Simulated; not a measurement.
LaS:

```xyz
2
Lattice="0.0000 2.9270 2.9270 2.9270 0.0000 2.9270 2.9270 2.9270 0.0000" Properties=species:S:1:pos:R:3 pbc="T T T"
La    0.0000    0.0000    0.0000
S     2.9270    2.9270    2.9270
```

| Property | Result |
| --- | --- |
| Program | unnamed code |
| Task | relaxation of cell and atoms |
| Functional | PBEsol |
| Potentials or basis | built-in PAW |
| Cutoff | 420 eV (not typed: the program's choice for these potentials) |
| k mesh | 8 × 8 × 8 |
| Occupations | fermi-dirac, width 0.05 eV |
| Spin | no spin polarisation |

At the start: volume 25.08 Å³/atom.

**Question.** How do energy, volume and symmetry change on relaxing?

**Answer.** It ends after 4 steps and the volume is 24.47 Å³/atom (-2.4 %); space group Fm-3m (No. 225, to 0.05 Å).

Step by step:
| step | energy change (eV) | largest force (eV/Å) | volume (Å³) |
| --- | --- | --- | --- |
| 1 | 0.0000 | 0.0000 | 50.15 |
| 2 | -0.0080 | 0.0000 | 49.01 |
| 3 | -0.0080 | 0.0000 | 48.95 |
| 4 | -0.0080 | 0.0000 | 48.95 |

Final structure:
```cif
data_structure
_symmetry_space_group_name_H-M 'P 1'
_symmetry_Int_Tables_number 1
_cell_length_a 4.1059
_cell_length_b 4.1059
_cell_length_c 4.1059
_cell_angle_alpha 60.000
_cell_angle_beta 60.000
_cell_angle_gamma 60.000
_cell_volume 48.95
loop_
_atom_site_label
_atom_site_type_symbol
_atom_site_fract_x
_atom_site_fract_y
_atom_site_fract_z
_atom_site_occupancy
La1 La 0.00000 0.00000 0.00000 1
S1 S 0.50000 0.50000 0.50000 1
```

Caveat: the plane-wave basis is chosen anew once the cell has moved, so the energies of steps on either side of that aren't comparable; the PAW data sets come from PBE, with cores solved anew for the run's functional, which leaves a small shift of forces and pressure.

The PBEsol cell relaxation behind this (2 atoms in its input) needed 4.2 s of wall time on 2 threads of Arm Neoverse V1, with a peak memory of 0.33 GiB. Command: `dft run input.yaml --threads 2 --pin off --max-ram 5632MiB --backend cpu --events-out ev --progress --plain --runs-dir out`. The host was shared with other jobs. The program was a development build.
